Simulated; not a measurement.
YTe:

```
Te Y
1.0
     0.00000    3.04000    3.04000
     3.04000    0.00000    3.04000
     3.04000    3.04000    0.00000
Te Y
1 1
Direct
  0.00000 0.00000 0.00000
  0.50000 0.50000 0.50000
```

```yaml
Program: an electronic-structure code
Task: single point
Functional: PBEsol
Potentials_or_basis: built-in PAW
Cutoff: "420 eV (not typed: the program's choice for these potentials)"
k_mesh: 8 × 8 × 8
Occupations: fermi-dirac, width 0.05 eV
Spin: no spin polarisation
```

On this cell: pressure 0.0 GPa; largest force zero by symmetry; band gap on the k mesh none (metal or under the smearing width).

The same run follows on a disturbed copy (atoms moved at random, drawn with an rms of 0.05 Å):

```
CELL_PARAMETERS angstrom
0.00000 3.04000 3.04000
3.04000 0.00000 3.04000
3.04000 3.04000 0.00000
ATOMIC_POSITIONS crystal
Te 0.01398 0.99620 0.98413
Y 0.49002 0.49989 0.51161
```

Problem. What changes?

Solution. The energy (extrapolated to zero smearing) moves by +19.6 meV/atom; pressure 0.4 GPa; largest force 0.692 eV/Å; band gap on the k mesh none (metal or under the smearing width).

Forces on the atoms (eV/Å):
```
Te   0.582  0.063 -0.370
Y   -0.582 -0.063  0.370
```

Stress tensor (GPa, compression positive):
```
 0.88 -0.02  0.13
-0.02  0.00  0.01
 0.13  0.01  0.36
```

Caveats: the PAW data sets come from PBE, with cores solved anew for the run's functional, which leaves a small shift of forces and pressure.

Of two timed runs behind this (PBEsol single point; inputs of 2 atoms), the shorter took 1.3 s of wall time and the longer 12 s, on 2 threads of Arm Neoverse V2. Launch command: `dft run input.yaml --threads 2 --pin off --max-ram 5632MiB --backend cpu --events-out ev --progress --plain --runs-dir out`. The hosts were shared with other jobs. The program was a development build.
